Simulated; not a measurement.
Runs of the program on MnSe. Symmetry: Fm-3m, No. 225, cubic system. Conventional cell: a = 5.469 Å, b = 5.469 Å, c = 5.469 Å, α = 90.00°, β = 90.00°, γ = 90.00°. Around Se (site symmetry m-3m) lie 6 Mn at 2.73 Å. Mn (site symmetry m-3m) is surrounded by 6 Se at 2.73 Å. The cell is a database's computed one.

```csv
task,level,potentials or basis,spin,cell,k mesh,cutoff (eV),smearing,gap on the mesh (eV),pressure (GPa),moment (μB),relaxed volume (Å³/atom)
single point,PBE,"all-electron LAPW, scalar-relativistic","collinear, ferromagnetic start",as given,8 × 8 × 8,232,gaussian 0.026 eV,none,-2.6,4.70,-
band structure,PBEsol,"all-electron LAPW, scalar-relativistic","collinear, ferromagnetic start",as given,8 × 8 × 8,232,fermi-dirac 0.05 eV,-,-6.2,4.69,-
relaxation of cell and atoms,PBE+D4,"all-electron LAPW, scalar-relativistic","collinear, ferromagnetic start",relaxed,8 × 8 × 8,-,fermi-dirac 0.05 eV,-,0.0,4.59,18.63
single point,RPBE,"all-electron LAPW, scalar-relativistic","collinear, ferromagnetic start",as given,8 × 8 × 8,231,gaussian 0.05 eV,none,(b),4.75,-
relaxation of cell and atoms,PBE+D3(BJ),"all-electron LAPW, scalar-relativistic","collinear, ferromagnetic start",relaxed,8 × 8 × 8,-,fermi-dirac 0.05 eV,-,0.0,(c),18.50
band structure,PBEsol,"all-electron LAPW, relativistic spinors","non-collinear, ferromagnetic start, SOC",as given,6 × 6 × 6,232,fermi-dirac 0.05 eV,-,-6.7,(a),-
band structure,PBEsol,"all-electron LAPW, non-relativistic","collinear, ferromagnetic start",as given,8 × 8 × 8,231,fermi-dirac 0.05 eV,-,-5.7,4.69,-
single point,PBE,"all-electron LAPW, scalar-relativistic","collinear, ferromagnetic start",as given,8 × 8 × 8,232,gaussian 0.018 eV,none,-2.5,4.71,-
single point,PBE,"all-electron LAPW, scalar-relativistic","collinear, ferromagnetic start",as given,8 × 8 × 8,232,gaussian 0.019 eV,none,-2.5,4.71,-
single point,PBE,"all-electron LAPW, scalar-relativistic","collinear, ferromagnetic start",as given,8 × 8 × 8,232,gaussian 0.016 eV,none,-2.5,4.71,-
single point,PBE,"all-electron LAPW, scalar-relativistic","collinear, ferromagnetic start",as given,8 × 8 × 8,232,gaussian 0.015 eV,none,-2.5,4.71,-
band structure,PBEsol,"all-electron LAPW, inner shells corrected to Dirac's equation","collinear, ferromagnetic start",as given,8 × 8 × 8,232,fermi-dirac 0.05 eV,-,-6.2,4.69,-
```

Alike in all rows: basis error allowed 0.001 eV/atom.

Problem. Estimate the missing entries.

Solution. (a) 4.63; (b) 0.3; (c) 4.57.

Caveats: a cell with one magnetic atom can't hold antiferromagnetic order, which such compounds often take; semilocal functionals often make such compounds metallic where correlation or magnetic order opens a gap, which also shifts bond lengths (some runs); the k mesh is thin for a metal, which can move the energy by tens of meV per atom (some runs); the magnetic state may not be the lowest (some runs); relativity is left out, which matters for the heavier elements (some runs).

A k mesh can miss the band edges, and rows without SOC leave out spin-orbit coupling on Se.

A gap of «none» marks a metal or a gap under the smearing width.

Wall-clock times with 2 atoms in the input: PBEsol band structure (3 runs), 6 to 6.4 s each; PBE single point (5 runs), 7.6 to 9.8 s each; RPBE single point, 12 s; PBE+D3(BJ) cell relaxation, 31 s; PBE+D4 cell relaxation, 32 s; PBEsol band structure with spin-orbit coupling, 65 s. They ran on 2 threads of various Arm Neoverse and Intel Xeon processors. Launch command: `dft run input.yaml --threads 2 --pin off --max-ram 6144MiB --backend cpu --events-out ev --progress --plain --runs-dir out`. The times give a sense of scale, and aren't a controlled comparison. The hosts were shared, and the program was a development build.
